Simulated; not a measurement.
# LaAlO3: the cost of one run

Method: DFT LDA, scalar-relativistic, plane waves, PAW.

**1. The starting structure**

Symmetry: Pm-3m, No. 221, cubic system. The conventional cell has a = 3.783 Å, b = 3.783 Å, c = 3.783 Å, α = 90.00°, β = 90.00°, γ = 90.00°. La (site symmetry m-3m) is surrounded by 12 O at 2.67 Å. Around Al (site symmetry m-3m) lie 6 O at 1.89 Å. Around O (site symmetry 4/mmm) lie 2 Al at 1.89 Å and 4 La at 2.67 Å.

Coordinates:

```
La Al O
1.0
     3.78295    0.00000    0.00000
     0.00000    3.78295    0.00000
     0.00000    0.00000    3.78295
La Al O
1 1 3
Direct
  0.50000 0.50000 0.50000
  0.00000 0.00000 0.00000
  0.00000 0.50000 0.00000
  0.00000 0.00000 0.50000
  0.50000 0.00000 0.00000
```

Source of the structure: the Materials Project (structure only).

(A quick probe on a coarse mesh, which set the mesh and smearing, is not shown.)

**3. Relaxing cell and atoms**

input.yaml reads:

```yaml
crystal:
  lattice:
    - [3.7829488, 0.0, 0.0]
    - [0.0, 3.7829488, 0.0]
    - [0.0, 0.0, 3.7829488]
  atoms:
    - { symbol: La, position: [0.5, 0.5, 0.5] }
    - { symbol: Al, position: [0.0, 0.0, 0.0] }
    - { symbol: O, position: [0.0, 0.5, 0.0] }
    - { symbol: O, position: [0.0, 0.0, 0.5] }
    - { symbol: O, position: [0.5, 0.0, 0.0] }
basis:
  ecutwfc: 420
kpoints:
  mp_grid: { grid: [6, 6, 6] }
hamiltonian:
  xc: lda
scf:
  occupations: { method: gaussian, width: 0.02 }
output:
  forces: true
  stress: true
  eigenvalues: true
  write_density: true
  write_potential: true
  elf: true
  volumetric_format: npy
relax:
  adjacent_minimum: "off"
  f_tol: 0.005
  max_steps: 80
  cell: { stress_tol: 0.05 }
```

Started as:

```
$ dft run input.yaml --threads 8 --pin off --max-ram 20480MiB --backend cpu --events-out ev --progress --plain --runs-dir out
```

**Question.** How long does this run take on 8 threads of AMD EPYC 9R45 (Zen 5), shared host, and how much memory does it need?

About 1.4 s, with a peak of 0.43 GiB.
